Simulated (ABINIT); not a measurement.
# Bi in ABINIT: convergence with k mesh

Crystal: Bi.

```xyz
2
Lattice="2.2675 1.3091 3.9380 -2.2675 1.3091 3.9380 0.0000 -2.6183 3.9380" Properties=species:S:1:pos:R:3 pbc="T T T"
Bi   -0.0313    0.0662    9.1076
Bi   -0.0144    0.0082    2.7686
```

The cell isn't the ideal one: atoms moved at random, drawn with an rms of 0.05 Å.

| Quantity | Value |
| --- | --- |
| Program | ABINIT 10.8.3 (patched build) |
| Task | single point |
| Functional | LDA |
| Potentials or basis | JTH PAW LDA v2.0 |
| Cutoff | 816 eV |
| k mesh | 1 × 1 × 1 |
| Occupations | cold (ABINIT), width 0.05 eV |
| Spin | no spin polarisation |

These are the settings of the first run; the series varies k mesh, with any setting tied to it.

Hardware: 1 thread of Arm Neoverse V1 (shared host).

Task: The values tried are 1 × 1 × 1, 2 × 2 × 2, 3 × 3 × 3, 4 × 4 × 4, 5 × 5 × 5, 6 × 6 × 6, 8 × 8 × 8, 9 × 9 × 9, loosest first. From which on does the pressure stay within 0.1 GPa of the tightest run that finished?

Result: From 6 × 6 × 6 on.

```tsv
k mesh	energy less the tightest run (meV/atom)	pressure (GPa)	largest force (eV/Å)	SCF cycles	CPU time (s)	peak memory (GiB)
1 × 1 × 1	3543.23	25.25	3.124	16	4	0.14
2 × 2 × 2	790.73	4.31	2.275	15	18	0.15
3 × 3 × 3	-80.67	-1.34	0.173	14	48	0.17
4 × 4 × 4	-32.35	-1.26	0.116	13	110	0.21
5 × 5 × 5	-22.96	-1.21	0.243	12	190	0.27
6 × 6 × 6	-10.59	-1.02	0.289	12	330	0.37
8 × 8 × 8	-1.58	-0.98	0.340	12	760	0.69
9 × 9 × 9	0.00	-0.97	0.367	12	1100	0.91
```

Not settled before the last step: the energy (to 1 meV/atom), the largest force (to 0.005 eV/Å). Meshes of other sizes hit other points, so gaps and Fermi surfaces needn't settle smoothly. The tightest run that finished is the yardstick and may itself not be fully converged.

Caveat, for the tightest run too: spin-orbit coupling is left out, which moves the levels of the heavy elements.
